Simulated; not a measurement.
**LaP: further runs on the relaxed cell**

An exercise on one series of results from a longer session: the logs are not shown, and one member is left open.

Computed with an electronic-structure code (DFT PBE, scalar-relativistic, plane waves, PAW, unless a step's input says otherwise).

1 further run of the same task is left out (set aside as unsound or not needed).

### The system as given

It takes space group Fm-3m (No. 225, cubic). The conventional cell has a = 6.053 Å, b = 6.053 Å, c = 6.053 Å, α = 90.00°, β = 90.00°, γ = 90.00°. Around La (site symmetry m-3m) lie 6 P at 3.03 Å. Around P (site symmetry m-3m) lie 6 La at 3.03 Å.

Coordinates:

```cif
data_structure
_symmetry_space_group_name_H-M 'P 1'
_symmetry_Int_Tables_number 1
_cell_length_a 4.2803
_cell_length_b 4.2803
_cell_length_c 4.2803
_cell_angle_alpha 60.000
_cell_angle_beta 60.000
_cell_angle_gamma 60.000
_cell_volume 55.45
loop_
_atom_site_label
_atom_site_type_symbol
_atom_site_fract_x
_atom_site_fract_y
_atom_site_fract_z
_atom_site_occupancy
La1 La 0.00000 0.00000 0.00000 1
P1 P 0.50000 0.50000 0.50000 1
```

It is the result of an earlier relaxation at this level (volume 27.73 Å³/atom; gap on the mesh: none (metal)).

The first run:

Contents of input.yaml:

```yaml
crystal:
  lattice:
    - [0.0, 3.0266449203, 3.0266449203]
    - [3.0266449203, 0.0, 3.0266449203]
    - [3.0266449203, 3.0266449203, 0.0]
  atoms:
    - { symbol: La, position: [0.0, 0.0, 0.0] }
    - { symbol: P, position: [0.5, 0.5, 0.5] }
basis:
  ecutwfc: 420
kpoints:
  mp_grid: { grid: [12, 12, 12] }
  band_path:
    path:
      - [[0.0, 0.0, 0.0], [0.5, 0.0, 0.5], [0.625, 0.25, 0.625]]
      - [[0.375, 0.375, 0.75], [0.0, 0.0, 0.0], [0.5, 0.5, 0.5], [0.5, 0.25, 0.75], [0.5, 0.0, 0.5]]
    npoints: 14
hamiltonian:
  xc: pbe
scf:
  occupations: { method: gaussian, width: 0.1 }
  n_extra_bands: 6
output:
  forces: true
  stress: true
  eigenvalues: true
  populations: true
  dos: { projected: true, de: 0.02, nscf_kmesh: { grid: [18, 18, 18] } }
  bader: true
  write_density: true
  write_potential: true
  elf: true
  volumetric_format: npy
```

The run is started by

```
> dft run input.yaml --threads 1 --pin off --max-ram 2560MiB --backend cpu --events-out ev --progress --plain --runs-dir out
```

Steps of the session up to this table: Bands, states and charges; The cell as listed, for comparison; Point at V/V0 = 0.97; The cell scaled to 1.03 of its volume; Volume × 0.94; Volume × 1.06; The cell scaled to 0.91 of its volume; The cell scaled to 1.10 of its volume; Volume × 0.88.

One table of the session follows, with a row left open; its other results are not shown here.

It belongs to the step «Equation of state». 

```
volume (Å³/atom)  energy above the lowest point (meV/atom)  pressure (GPa)
          24.399                                     110.3           11.78
          25.230                                      58.7            8.15
          26.062                                      24.7            5.02
          26.894                                       5.8            2.31
          27.726                                       0.0           -0.02
          28.558                                       5.4           -2.03
          29.389                                         ?               ?
          30.498                                      53.4           -5.69
```

Estimate the missing values for volume (Å³/atom) = 29.389.

Worked estimate for «energy above the lowest point (meV/atom)». A straight line through the neighbours (28.558, 5.4) and (30.498, 53.4) gives 5.4 + (53.4 − 5.4) × (29.389 − 28.558) / (30.498 − 28.558) = 26.0; a parabola fitted to 3 rows on both sides gives 19.9.

As computed: energy above the lowest point (meV/atom): 20.5; pressure (GPa): -3.75. In «energy above the lowest point (meV/atom)» the line misses by +5.5 and the parabola by -0.6.

Wall times with 2 atoms in the input, where recorded: PBE single point (9 runs), 2.4 to 18 s each; PBE cell relaxation, 16 s. They ran on one thread of Intel Xeon Platinum 8559C (Emerald Rapids). This isn't a like-for-like benchmark. The hosts were shared with other jobs. The program was a development build.
